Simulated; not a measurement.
# TiSe (P4/nmm): notebook

Runs on TiSe. Level: PBEsol. Tasks: band structure.

Everything below comes from runs of the program. Logs are shortened: lines on timing, memory, paths and dates and some standing lists are left out, and cuts for length are marked.

## Step 1: The structure

The structure is tetragonal, space group P4/nmm (No. 129). Conventional cell: a = 4.178 Å, b = 4.178 Å, c = 5.984 Å, α = 90.00°, β = 90.00°, γ = 90.00°. Se (site symmetry 4mm) is surrounded by 4 Ti at 2.53 Å. Ti (site symmetry -4m2) is surrounded by 4 Se at 2.53 Å.

The cell comes from a database or a generator and needn't be the stable form of this composition.

## Step 2: Band structure, PBEsol

input.yaml

```yaml
crystal:
  lattice:
    - [4.178357, 0.0, 0.0]
    - [0.0, 4.178357, 0.0]
    - [0.0, 0.0, 5.984423]
  atoms:
    - { symbol: Se, position: [0.0, 0.5, 0.760556] }
    - { symbol: Se, position: [0.5, 0.0, 0.239444] }
    - { symbol: Ti, position: [0.0, 0.0, 0.0] }
    - { symbol: Ti, position: [0.5, 0.5, 0.0] }
kpoints:
  mp_grid: { grid: [5, 5, 4] }
  band_path:
    path:
      - [0.0, 0.0, 0.0]
      - [0.0, 0.5, 0.0]
      - [0.5, 0.5, 0.0]
      - [0.0, 0.0, 0.0]
      - [0.0, 0.0, 0.5]
      - [0.0, 0.5, 0.5]
      - [0.5, 0.5, 0.5]
      - [0.0, 0.0, 0.5]
    npoints: 12
scf:
  occupations: { method: fermi_dirac, width: 0.05 }
hamiltonian:
  xc: pbesol
  pseudopotentials: { kind: all_electron, lapw: { basis_error: 0.002 } }
output:
  forces: true
  stress: true
  eigenvalues: true
```

Potentials or basis: all-electron LAPW, scalar-relativistic.

On the command line:

```bash
> dft run input.yaml --threads 2 --pin off --max-ram 8192MiB --backend cpu --events-out ev --progress --plain --runs-dir out
```

What it wrote:

```text
Warning: RAYON_NUM_THREADS=2 ignored (pool sized by the plan → 2); use --threads N
LAPW: plane waves up to 8.098 Å⁻¹, error target 2.0e-3 eV per atom; small_component_spin mean_spin; Ti in spheres of 1.269 Å, 12 of its electrons in bands, Dirac shells []; Se in spheres of 1.264 Å, 24 of its electrons in bands, Dirac shells [] (how accurate: hamiltonian.pseudopotentials.lapw.basis_error, Limitations)
Engine: dft, aarch64-unknown-linux-gnu
Pseudopotentials: kind: all_electron
Pseudopotential: Se, LAPW, valence charge 24, lapw/all_electron/scalar/gaussian/Se, Koelling and Harmon's equation, gaussian nucleus
Pseudopotential: Ti, LAPW, valence charge 12, lapw/all_electron/scalar/gaussian/Ti, Koelling and Harmon's equation, gaussian nucleus
Functional definition: PBEsol
  exchange = pbesol_x
  correlation = pbesol_c
Crystal: 4 atoms, lattice volume = 104.480 Å³
Basis set: ecut = 249.8443858512513 eV, 943 PW (Γ), exchange–correlation at level 2
Bands: 44, of which v1, the nominal top of the filled ones, is band 36 counted from 1 (35 counted from 0)
Symmetry: 16 space group operations
Space group: P4/nmm (ITA 129), of the structure as read, at distance tolerance 4.7e-5 Å
k-points: 18 of 100
Non-local potential: Se, projectors of the file, none
Non-local potential: Ti, projectors of the file, none
Initial density: superposition of atomic densities (chi_scale 0.1, normalization cell, long waves kept (reshape's long-wave potential 0.10 eV rms))
Initial wavefunctions: plane waves of lowest kinetic energy (no species holds an atomic orbital)
Functional: x = pbesol(κ = 0.804, μ = 0.12345679012345678), c = pbesol(β = 0.046)
iter 1 solved again at ethr=4.91e-3 eV; its pass at ethr=1.00e-1 eV (dr2=3.53e0 eV) is discarded
SCF iter   1: F=—  HF=-178581.101004 eV  |F-HF|=—  |Δ(HF+E_count)|=         —  Δρ=3.06e-2  dr2=3.54e0  ethr=4.91e-3  ⟨swp⟩=2.0  Hψ=5263  notcnv=0
preconditioner: auto → LDOS  [metal: Δε(μ)=0.107 eV  Ē_g=6.899 eV  σ=0.050 eV  W_gap=0.46  n_scr=28 (ndim 8)  ℏωp=16.2 eV  f_vac=0.192  D(μ)=2.53/eV (n_scr^D=14)  β→1.0]
SCF iter   2: F=—  HF=-178580.356407 eV  |F-HF|=—  |Δ(HF+E_count)|=   7.45e-1  Δρ=1.90e-2  dr2=8.12e-1  ethr=4.91e-3  ⟨swp⟩=3.0  Hψ=2713  notcnv=0
iter 3 solved again at ethr=3.70e-5 eV; its pass at ethr=1.13e-3 eV (dr2=2.66e-2 eV) is discarded
SCF iter   3: F=—  HF=-178580.046222 eV  |F-HF|=—  |Δ(HF+E_count)|=   3.10e-1  Δρ=3.27e-3  dr2=2.66e-2  ethr=3.70e-5  ⟨swp⟩=2.0  Hψ=4237  notcnv=0
SCF iter   4: F=—  HF=-178580.040417 eV  |F-HF|=—  |Δ(HF+E_count)|=         —  Δρ=9.65e-4  dr2=1.42e-3  ethr=3.69e-5  ⟨swp⟩=3.0  Hψ=2446  notcnv=0
the basis was enlarged: its passes take 272.7 KiB over the memory plan, 2 of 2 planned eigensolver slots
SCF iter   5: F=—  HF=-178580.040317 eV  |F-HF|=—  |Δ(HF+E_count)|=   1.00e-4  Δρ=2.61e-4  dr2=9.56e-5  ethr=1.98e-6  ⟨swp⟩=2.7  Hψ=2318  notcnv=0
SCF iter   6: F=—  HF=-178580.040306 eV  |F-HF|=—  |Δ(HF+E_count)|=   1.14e-5  Δρ=1.03e-4  dr2=1.48e-5  ethr=1.33e-7  ⟨swp⟩=3.0  Hψ=2443  notcnv=0
SCF iter   7: F=—  HF=-178580.040303 eV  |F-HF|=—  |Δ(HF+E_count)|=   2.88e-6  Δρ=4.14e-5  dr2=3.12e-6  ethr=2.05e-8  ⟨swp⟩=2.9  Hψ=2353  notcnv=0
SCF iter   8: F=-178580.040303 eV  HF=-178580.040303 eV  |F-HF|=1.92e-8  |Δ(HF+E_count)|=   4.10e-7  Δρ=5.85e-6  dr2=4.79e-8  ethr=4.33e-9  ⟨swp⟩=3.0  Hψ=2355  notcnv=0
SCF 1 converged in 8 iterations: F = -178580.040303 eV  dr2 = 4.79e-8
NSCF: frozen V_eff on 85 k-points
SCF converged after 8 iterations
Free energy (F): -178580.040303 eV
Harris-Foulkes:  -178580.040303 eV  (|F-HF|=1.92e-8)
Internal energy: -178580.013979 eV  (E = F + TS)
E sigma→0 (E₀):  -178580.027141 eV
Entropy (-TS):   -0.026324 eV (-6.581 meV/atom)
Fermi energy:    8.298654 eV
--- Per-component energies (eV) ---
  E_band       = -3706.891230
  E_kinetic    = 182135.052633
  E_xc         = -6944.349679
  E_electrostatic = -353770.716934  (all electrons and nuclei)
  E_smearing   = -0.026324  (= −TS)
  E_closure    = 0.000000  (closes the sum)
  E_atoms      = -178554.643796  (free atoms, spherical and without spin; not in F)
  Σ components = -178580.040303   (vs F -178580.040303, Δ=0.00e0)
  Basis errors (estimates in eV, not in F): energy 8.5e-4 per atom: plane waves 7.5e-4 (4.5e-4 summed), levels above the bands 6.1e-27, relativity 5.7e-8, radial functions 9.7e-5, core shells 1.1e-6; eigenvalues (radial functions only) 2.3e-6; not estimated: angular momenta, meshes, grids; target (lapw.basis_error) 2.0e-3; muffin-tin radii Ti 1.269 Å, Se 1.264 Å
--- Forces (eV/Å), atoms counted from 1 ---
  atom   1  Se     0.00000000     0.00000000     0.34762270
  atom   2  Se     0.00000000     0.00000000    -0.34762270
  atom   3  Ti     0.00000000     0.00000000     0.00000000
  atom   4  Ti    -0.00000000     0.00000000     0.00000000
  max |Σ_I F_I| component: 0.00e0 eV/Å
--- Stress (GPa, compression-positive) ---
       -3.219860       0.000000       0.000000
        0.000000      -3.219860       0.000000
        0.000000       0.000000      -2.301890
  P = ⅓ Tr σ = -2.9139 GPa (-29.139 kbar)
--- Band table (eV; the first three rows and the last of 18) ---
  k-point 0: bands = ["-199.8368", "-199.8368", "-139.5110", "-139.5110", "-139.4974", "-139.4974", "-139.4974", "-139.4974", "-48.7187", "-48.6473", "-39.9459", "-39.9459", "-39.9455", "-39.9455", "-39.9422", "-39.9421", "-39.9403", "-39.9391", "-39.9272", "-39.9271", "-25.3058", "-25.2183", "-25.1442", "-25.1442", "-24.8569", "-24.8569", "-5.8107", "-5.1800", "3.2162", "4.3564", "4.4249", "4.4249", "4.9026", "4.9026", "6.9322", "8.9509", "9.0415", "9.3035", "9.5795", "9.9902", "9.9902", "10.3964", "11.3204", "11.3204"]
  k-point 1: bands = ["-199.8368", "-199.8368", "-139.5110", "-139.5110", "-139.4974", "-139.4974", "-139.4974", "-139.4974", "-48.7187", "-48.6473", "-39.9459", "-39.9459", "-39.9455", "-39.9455", "-39.9421", "-39.9420", "-39.9404", "-39.9391", "-39.9272", "-39.9271", "-25.3058", "-25.2183", "-25.1442", "-25.1442", "-24.8569", "-24.8569", "-5.7526", "-5.2453", "3.3301", "4.1316", "4.3455", "4.3455", "4.9972", "4.9972", "6.9334", "8.8208", "9.0146", "9.3889", "10.0225", "10.0225", "10.3936", "10.4460", "11.2046", "11.2046"]
  k-point 2: bands = ["-199.8368", "-199.8368", "-139.5110", "-139.5110", "-139.4974", "-139.4974", "-139.4974", "-139.4974", "-48.7187", "-48.6473", "-39.9459", "-39.9459", "-39.9456", "-39.9456", "-39.9421", "-39.9421", "-39.9404", "-39.9391", "-39.9272", "-39.9271", "-25.3059", "-25.2183", "-25.1442", "-25.1442", "-24.8569", "-24.8569", "-5.6736", "-5.3315", "3.5993", "3.7567", "4.2844", "4.2844", "5.0736", "5.0736", "6.9346", "8.7345", "9.0826", "9.5782", "10.0623", "10.0623", "10.3903", "11.0846", "11.0846", "11.4436"]
  k-point 17: bands = ["-199.8368", "-199.8368", "-139.5110", "-139.5110", "-139.4974", "-139.4974", "-139.4974", "-139.4974", "-48.6859", "-48.6791", "-39.9456", "-39.9456", "-39.9448", "-39.9447", "-39.9420", "-39.9420", "-39.9400", "-39.9399", "-39.9272", "-39.9272", "-25.2631", "-25.2544", "-25.1981", "-25.1717", "-24.8558", "-24.8278", "-5.1831", "-5.1522", "3.2545", "3.4396", "4.3307", "4.4314", "5.0751", "5.0970", "7.5292", "7.6341", "8.0319", "8.0436", "9.3046", "9.5402", "9.6315", "9.7704", "11.0394", "11.1587"]
```

It took 19 s on 2 threads of Arm Neoverse V2, shared host; peak memory 0.38 GiB.

What came out:

- Free energy: -178580.0403 eV
- Pressure: -2.9 GPa
- Largest force: 0.348 eV/Å
- Band gap along the path: none (metal or under the smearing width)

Forces in eV/Å, atoms in the order of the input:
```
Se   0.000  0.000  0.348
Se   0.000  0.000 -0.348
Ti   0.000  0.000  0.000
Ti   0.000  0.000  0.000
```

Levels at the corners of the path, in eV from the Fermi level:
```tsv
point	band 33	band 34	band 35	band 36	band 37	band 38
Γ	-3.40	-3.40	-1.37	0.65	0.74	1.00
X	-3.60	-3.60	0.08	0.08	0.11	0.11
M	-3.05	-3.05	-0.95	-0.95	-0.63	-0.63
Γ	-3.40	-3.40	-1.37	0.65	0.74	1.00
Z	-3.23	-3.23	-1.36	0.44	0.78	1.28
R	-3.39	-3.39	0.06	0.06	0.22	0.22
A	-3.18	-3.18	-0.77	-0.77	-0.43	-0.43
Z	-3.23	-3.23	-1.36	0.44	0.78	1.28
```

Caveat: the k mesh is thin for a metal, which can move the energy by tens of meV per atom; this functional lacks dispersion, which binds the layers, so the pressure and a relaxed spacing across them are unreliable.

## Step 3: Band structure, PBEsol, spin-orbit coupling, no magnetisation

input.yaml: that of step 2 with these lines changed.

```diff
@@ -28,2 +28,5 @@
   pseudopotentials: { kind: all_electron, lapw: { basis_error: 0.002 } }
+magnetization:
+  noncollinear: true
+  spin_orbit: true
 output:
```

Potentials or basis: all-electron LAPW, relativistic spinors.

On the command line:

```bash
> dft run input.yaml --threads 2 --pin off --max-ram 8192MiB --backend cpu --events-out ev --progress --plain --runs-dir out
```

What it wrote:

```text
[... 73 lines left out ...]
  k-point 2: bands = ["-199.8153", "-199.8153", "-199.8153", "-199.8153", "-143.4810", "-143.4810", "-143.4810", "-143.4810", "-137.6134", "-137.6134", "-137.6134", "-137.6134", "-137.6043", "-137.6043", "-137.6043", "-137.6043", "-48.7168", "-48.7168", "-48.6454", "-48.6454", "-40.4683", "-40.4683", "-40.4682", "-40.4682", "-40.4602", "-40.4602", "-40.4596", "-40.4596", "-39.5747", "-39.5747", "-39.5741", "-39.5741", "-39.5739", "-39.5739", "-39.5738", "-39.5738", "-39.5632", "-39.5632", "-39.5627", "-39.5627", "-25.6052", "-25.6052", "-25.5232", "-25.5232", "-24.9766", "-24.9766", "-24.9322", "-24.9322", "-24.8646", "-24.8646", "-24.6389", "-24.6389", "-5.6699", "-5.6699", "-5.3275", "-5.3275", "3.5775", "3.5775", "3.7432", "3.7432", "4.2121", "4.2121", "4.3693", "4.3693", "4.9807", "4.9807", "5.1704", "5.1704", "6.9349", "6.9349", "8.7353", "8.7353", "9.0830", "9.0830", "9.5759", "9.5759", "10.0519", "10.0519", "10.0727", "10.0727", "10.3918", "10.3918", "11.0413", "11.0413", "11.1292", "11.1292", "11.4449", "11.4449"]
  k-point 17: bands = ["-199.8153", "-199.8153", "-199.8153", "-199.8153", "-143.4810", "-143.4810", "-143.4810", "-143.4810", "-137.6134", "-137.6134", "-137.6134", "-137.6134", "-137.6043", "-137.6043", "-137.6043", "-137.6043", "-48.6840", "-48.6840", "-48.6771", "-48.6771", "-40.4679", "-40.4679", "-40.4679", "-40.4679", "-40.4600", "-40.4600", "-40.4599", "-40.4599", "-39.5742", "-39.5742", "-39.5741", "-39.5741", "-39.5735", "-39.5735", "-39.5734", "-39.5734", "-39.5631", "-39.5631", "-39.5630", "-39.5630", "-25.5779", "-25.5779", "-25.5678", "-25.5678", "-25.0130", "-25.0130", "-25.0013", "-25.0013", "-24.7258", "-24.7258", "-24.6996", "-24.6996", "-5.1792", "-5.1792", "-5.1481", "-5.1481", "3.2407", "3.2407", "3.4259", "3.4259", "4.3132", "4.3132", "4.4355", "4.4355", "5.0722", "5.0722", "5.1223", "5.1223", "7.5294", "7.5294", "7.6344", "7.6344", "8.0317", "8.0317", "8.0448", "8.0448", "9.3049", "9.3049", "9.5404", "9.5404", "9.6325", "9.6325", "9.7714", "9.7714", "11.0401", "11.0401", "11.1596", "11.1596"]
```

Wall time 2.5 min (2 threads of Arm Neoverse V2, shared host); peak memory 0.75 GiB.

Results:

```
Free energy             : -178588.5748 eV
Pressure                : -2.9 GPa
Largest force           : 0.346 eV/Å
Band gap along the path : none (metal or under the smearing width)
```

Forces on the atoms (eV/Å):
```
Se   0.000  0.000  0.346
Se   0.000  0.000 -0.346
Ti   0.000  0.000  0.000
Ti   0.000  0.000  0.000
```

Stress tensor (GPa, compression positive):
```
-3.22  0.00  0.00
 0.00 -3.22  0.00
 0.00  0.00 -2.29
```

Levels at the corners of the path, in eV from the Fermi level:
```
point  band 68  band 69  band 70  band 71  band 72  band 73
    Γ    -3.30    -1.37    -1.37     0.65     0.65     0.74
    X    -3.57     0.07     0.07     0.07     0.07     0.12
    M    -3.03    -0.95    -0.95    -0.95    -0.95    -0.63
    Γ    -3.30    -1.37    -1.37     0.65     0.65     0.74
    Z    -3.13    -1.36    -1.36     0.44     0.44     0.78
    R    -3.35     0.06     0.06     0.06     0.06     0.22
    A    -3.17    -0.76    -0.76    -0.76    -0.76    -0.43
    Z    -3.13    -1.36    -1.36     0.44     0.44     0.78
```

Caveat: the k mesh is thin for a metal, which can move the energy by tens of meV per atom; this functional lacks dispersion, which binds the layers, so the pressure and a relaxed spacing across them are unreliable.
